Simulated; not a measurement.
# AgAu: the effect of functional

AgAu:

```xyz
2
Lattice="2.9546 0.0000 0.0000 -1.4773 2.5588 0.0000 0.0000 0.0000 4.7280" Properties=species:S:1:pos:R:3 pbc="T T T"
Au    1.4773    0.8529    0.0000
Ag    0.0000    0.0000    2.3640
```

The cell comes from a database or a generator and needn't be the stable form of this composition.

The cell isn't the ideal one: volume scaled by 1.02.

Alike in all runs:

```yaml
Program: an electronic-structure code
Task: single point
Potentials_or_basis: all-electron LAPW, scalar-relativistic
Cutoff: 239 eV (chosen from the basis error)
Basis_error_allowed: 0.001 eV/atom
k_mesh: 10 × 10 × 6
Occupations: fermi-dirac, width 0.05 eV
Spin: no spin polarisation
```

| functional | pressure (GPa) |
| --- | --- |
| LDA | -11.3 |
| PBEsol | -7.0 |
| r2SCAN | ? |

What does the run with functional r2SCAN give?

Pressure -2.6 GPa.

Wall times with 2 atoms in the input: PBEsol single point, 36 s; LDA single point, 46 s; r2SCAN single point, 54 s. They ran on one thread of Intel Xeon at 2.7 GHz. This isn't a like-for-like benchmark. The hosts were shared, and the program was a development build.
